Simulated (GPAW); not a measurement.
Here is a GPAW 26.7.0 calculation.

run.py

```python
from ase.calculators.mixing import SumCalculator
from ase.filters import FrechetCellFilter
from ase.io import read, write
from ase.optimize import BFGS
from dftd3.ase import DFTD3
from gpaw import GPAW, PW, setup_paths

setup_paths.insert(0, '.')

atoms = read('Ru.cif')

calc = GPAW(mode=PW(600),
            xc='PBEsol',
            kpts={'size': (8, 8, 5), 'gamma': True},
            occupations={'name': 'fermi-dirac', 'width': 0.05},
            nbands=29,
            convergence={'density': 1e-05, 'energy': 1e-05},
            maxiter=150,
            txt='gpaw.txt')
atoms.calc = SumCalculator([calc, DFTD3(method='pbesol', damping='d3bj')])
opt = BFGS(FrechetCellFilter(atoms), trajectory='relax.traj', logfile='-')
done = opt.run(fmax=0.05, steps=40)
calc.write('gs.gpw')
write('result.traj', atoms)
print('Converged:', done)
print('Cell:', atoms.cell.cellpar().round(4))
print('Volume:', round(atoms.get_volume(), 4))
print(atoms.get_scaled_positions().round(5))
```

Contents of Ru.cif:

```cif
data_Ru
_cell_length_a 2.70580000
_cell_length_b 2.70580000
_cell_length_c 4.28190000
_cell_angle_alpha 90.00000000
_cell_angle_beta 90.00000000
_cell_angle_gamma 120.00000000
_space_group_name_H-M_alt 'P1'
_space_group_name_Hall 'P 1'
_space_group_IT_number 1
loop_
_space_group_symop_operation_xyz
'x,y,z'
loop_
_atom_site_label
_atom_site_type_symbol
_atom_site_symmetry_multiplicity
_atom_site_Wyckoff_symbol
_atom_site_fract_x
_atom_site_fract_y
_atom_site_fract_z
_atom_site_occupancy
Ru1 Ru 1 a 0.6666666667 0.3333333333 0.7500000000 1
Ru2 Ru 1 a 0.3333333333 0.6666666667 0.2500000000 1
```

Potentials or basis: PAW data sets generated in the run's folder for this functional, pw.

Command:

```bash
$ gpaw-setup -f PBEsol Ru
$ OMP_NUM_THREADS=1 python run.py
```

Question: Estimate the relaxed volume.

Answer: 12.98 Å³/atom.

Question: Estimate the relaxed cell.

Answer: a = 2.666 Å, b = 2.666 Å, c = 4.215 Å, α = 90.00°, β = 90.00°, γ = 120.00°.

Question: What does it give for the space group after relaxing (to 0.05 Å)?

Answer: P6_3/mmc (No. 194).

Question: Predict the band gap on the k mesh.

Answer: None (metal or under the smearing width).

Stress tensor (GPa, compression positive):
```
0.32 0.00 0.00
0.00 0.32 0.00
0.00 0.00 0.58
```

Caveat: the real-space grid changes only in steps as the cell moves; pairwise dispersion overbinds metals, which lowers pressure and volume.

The PBEsol+D3(BJ) cell relaxation behind this (2 atoms in its input) took 43 s on one thread of Intel Xeon Platinum 8259CL (Skylake/Cascade Lake). The host was shared, so the time is rough.
